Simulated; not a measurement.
Input of a run:

File input.yaml:

```yaml
crystal:
  lattice:
    - [1.50659145, 0.8698309792, 5.3990454898]
    - [-1.50659145, 0.8698309792, 5.3990454898]
    - [0.0, -1.7396619584, 5.3990454898]
  atoms:
    - { symbol: Ti, position: [0.5, 0.5, 0.5] }
    - { symbol: Na, position: [0.0, 0.0, 0.0] }
    - { symbol: O, position: [0.23619639, 0.23619639, 0.23619639] }
    - { symbol: O, position: [0.76380361, 0.76380361, 0.76380361] }
hamiltonian:
  xc: pbesol
  pseudopotentials: { kind: paw }
  hubbard: { sites: [{ species: Ti, l: d, u_eff: 8.0 }] }
kpoints:
  mp_grid: { grid: [10, 10, 10] }
scf:
  occupations: { method: fermi_dirac, width: 0.05 }
  n_extra_bands: 10
output:
  forces: true
  stress: true
  eigenvalues: true
  dos: { projected: true, de: 0.05, nscf_kmesh: { grid: [15, 15, 15] } }
```

Potentials or basis: built-in PAW.

The run is started by

```console
$ dft run input.yaml --threads 2 --pin off --max-ram 5632MiB --backend cpu --events-out ev --progress --plain --runs-dir out
```

(1) Estimate the band gap on the k mesh.

(2) Predict the pressure.

Results:

(1) none (metal or under the smearing width).

(2) 3.4 GPa.

Caveat: the pressure holds a Pulay correction of +0.6 GPa for the finite cutoff; an odd number of electrons without spin polarisation forces a metal; a magnetic or distorted state may lie lower; U without spin polarisation on a metal has little footing; the PAW data sets come from PBE, with cores solved anew for the run's functional, which leaves a small shift of forces and pressure.

The run behind this (4 atoms in its input) needed 12 s on 2 threads of Arm Neoverse V2, with a peak memory of 0.56 GiB. The host was shared, so the time is rough. The program was a development build.
